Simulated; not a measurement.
**MgBr2: a single-point run**

Aim: a sound single-point run of MgBr2. The structure is shown as the input types it.

The COD entry's cell or inner coordinates are ideal or old and differ from later refinements, so a difference from it is no clean test against experiment.

Computed with an electronic-structure code (density functional or hybrid calculation with the settings of its input, plane waves (as first typed), unless a step's input says otherwise).

3 further runs of the same task are left out: 1 for a known fault of the program, 2 that didn't finish.

**Experimental background.**

All values here come from reference works and suit coarse checks rather than fine tests. The solid has a standard molar entropy of 117.2 J/(mol K) [5]. It melts at 984 K with an enthalpy of fusion of 39.3 kJ/mol [4].

The standard enthalpy of formation from the elements is given as −518.6 ± 4.2 kJ/mol [6]; other compilations give about −524 kJ/mol. An older value for the CdI₂-type solid is −123.7 kcal/mol [7], within about 1 kJ/mol of the first. The standard state of bromine is the liquid, so a calculation that starts from free Br₂ molecules gives a more negative result, by roughly 30 kJ/mol.

The lattice energy, taken to gaseous ions and not to neutral atoms, is 2451 kJ/mol from a Born–Fajans–Haber cycle [1].

Two other thermochemical cycles give 571 kcal/mol [2] and, at 0 K, 572 kcal/mol [3], about 60 kJ/mol lower. The first of these is an old value, and newer data give a somewhat higher one; the second, being nearly equal, is open to the same doubt.

The density of 3.72 g/cm³ [8] is also doubtful as a measure of cell volume, since the accepted lattice parameters imply about 3.9 g/cm³.

Sources

[1] a printed reference work, on lattice energies and chemical hardness of ionic crystals
[2] a printed reference work, on lattice energies of ionic metal halides
[3] a printed reference work, on lattice energies and ionic character of metal halides
[4] a printed reference work, on enthalpies of fusion of inorganic substances
[5] a printed reference work, on thermodynamic and physical properties of inorganic compounds
[6] a printed reference work, on thermodynamic data and electrode potentials of magnesium compounds
[7] a printed reference work, on structure and formation heats of inorganic solids
[8] a printed reference work, on physical properties of inorganic compounds

This is context; the session makes no direct comparison.

### Step 1. The structure to begin with

The structure is trigonal, space group P-3m1 (No. 164). Conventional cell: a = 3.827 Å, b = 3.827 Å, c = 6.270 Å, α = 90.00°, β = 90.00°, γ = 120.00°. Mg (site symmetry -3m) has 6 Br at 2.67 Å as nearest neighbours. Br (site symmetry 3m) has 3 Mg at 2.67 Å as nearest neighbours.

Coordinates:

```cif
data_structure
_symmetry_space_group_name_H-M 'P-3m1'
_symmetry_Int_Tables_number 164
_cell_length_a 3.8272
_cell_length_b 3.8272
_cell_length_c 6.2705
_cell_angle_alpha 90.000
_cell_angle_beta 90.000
_cell_angle_gamma 120.000
_cell_volume 79.54
loop_
_atom_site_label
_atom_site_type_symbol
_atom_site_symmetry_multiplicity
_atom_site_Wyckoff_symbol
_atom_site_fract_x
_atom_site_fract_y
_atom_site_fract_z
_atom_site_occupancy
Mg1 Mg 1 a 0.00000 0.00000 0.00000 1
Br1 Br 2 d 0.33333 0.66667 0.23920 1
```

### Step 2. Running it

Input file input.yaml:

```yaml
crystal:
  lattice:
    - [3.8272282002, 0.0, 0.0]
    - [-1.9136141001, 3.3144768474, 0.0]
    - [0.0, 0.0, 6.2704687788]
  atoms:
    - { symbol: Mg, position: [0.0, 0.0, 0.0] }
    - { symbol: Br, position: [0.3333333333, 0.6666666667, 0.2391986171] }
    - { symbol: Br, position: [0.6666666667, 0.3333333333, 0.7608013829] }
kpoints:
  mp_grid: { grid: [6, 6, 4] }
hamiltonian:
  xc: r2scan
scf:
  occupations: { method: fixed }
  n_extra_bands: 4
  max_iter: 83
output:
  forces: true
  stress: true
  eigenvalues: true
basis:
  ecutwfc: 80
```

Command:

```console
> dft run input.yaml --threads 4 --pin off --max-ram 3686MiB --backend cpu --events-out ev --progress --plain --runs-dir out
```

**Question.** How will this run end, and is anything wrong with its input?

The run converged and reported no error, with warnings (cutoff below recommended). It gives a pressure of -50 GPa and a largest force of 4.7 eV/Å, which is large.

The suspect setting: basis.ecutwfc is 80. With so few plane waves the basis is incomplete by a wide margin. The potentials' recommended cutoff is 500 eV.

The test: delete basis.ecutwfc (the default then holds).

Of two timed runs behind this (inputs of 3 atoms), the shorter took 0.35 s of wall time and the longer 1.3 s, on 4 threads (processor not recorded). Of these: r2SCAN single point, 1.3 s. The program was a development build.
